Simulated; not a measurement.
# Debugging a calculation of Ti₃AlN

The input below was meant for crystalline Ti₃AlN, with PBE, plane waves and PAW.

```yaml
crystal:
  lattice:
    - [4.1170085867, 0.0, 0.0]
    - [0.0, 4.1170085867, 0.0]
    - [0.0, 0.0, 4.1170085867]
  atoms:
    - { symbol: Ti, position: [0.5, 0.0, 0.5] }
    - { symbol: Ti, position: [0.5, 0.5, 0.0] }
    - { symbol: Ti, position: [0.0, 0.5, 0.5] }
    - { symbol: Al, position: [0.0, 0.0, 0.0] }
    - { symbol: "N", position: [0.5, 0.5, 0.5] }
basis:
  ecutwfc: 420
kpoints:
  mp_grid: { grid: [10, 10, 10] }
hamiltonian:
  xc: pbe
scf:
  occupations: { method: gaussian, width: 0.1 }
output:
  forces: true
  stress: true
  eigenvalues: true
magnetization:
  spin_orbit: true
```

Command:

```bash
dft run input.yaml --threads 1 --pin off --max-ram 2560MiB --backend cpu --events-out ev --progress --plain --runs-dir out
```

Output, shortened:

```text
Error: inconsistent input (magnetization.spin_orbit, magnetization.noncollinear): true requires noncollinear: true — spin–orbit coupling acts on 2-spinor wavefunctions; set both flags
```

Question: Which fault does the input hold?
A. A smearing wider than the gap allows
B. A charge on a gapped cell under fixed occupations
C. A functional's name that the program doesn't know
D. Spin-orbit coupling without non-collinear spin
E. A total moment locked at a wrong value

Answer: D. The coupling acts on two-component spinors. The cure is the spin-orbit key removed, as no coupling was intended (to keep it, non-collinear spin must be switched on).

Mended input, as a difference:

```diff
-magnetization:
-  spin_orbit: true
```

The mended run converges, with a pressure of 1.16 GPa, no gap.

The mended run took 11 s on 1 thread of Intel(R) Xeon(R) Platinum 8488C (Sapphire Rapids), on a shared host, peak memory 0.43 GiB.